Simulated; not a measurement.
**Ni₃Sn (Fm-3m) under several functionals**

Plane-wave DFT with scalar-relativistic PAW potentials. The same structure was relaxed (cell and atoms, symmetry kept) in separate runs at each level. No spin polarisation.

Task: How do the levels LDA, PBE, PBE+D3(BJ), PBEsol compare?

Result:
| level | cutoff (eV) | k mesh | V (Å³/atom) | a (Å) | B0 (GPa) |
| --- | --- | --- | --- | --- | --- |
| LDA | 420 | 12×12×12 | 12.092 | 5.784 | – |
| PBEsol | 420 | 12×12×12 | 12.491 | 5.847 | – |
| PBE+D3(BJ) | 420 | 12×12×12 | 12.653 | 5.872 | – |
| PBE | 420 | 12×12×12 | 13.085 | 5.938 | 163 |

The usual order of volumes, LDA < PBEsol < PBE, holds here (12.092, 12.491, 13.085 Å³/atom). As a rule LDA overbinds; PBEsol, built on the gradient expansion of slowly varying densities, lies between LDA and PBE; PBE's stronger gradient term for exchange weakens bonds. Adding D3 to PBE changes the volume by -3.3 %; the term is attractive, so it pulls cells in. In metals the pairwise form ignores screening by the conduction electrons and often pulls in too far.

Timing: 11 of the runs behind this (inputs of 4 atoms) took 7.5 to 78 s of wall time each (median 8.2 s), on 1 to 2 threads of various AMD EPYC, Arm Neoverse and Intel Xeon processors (where recorded). Some hosts were shared, and the program was a development build.
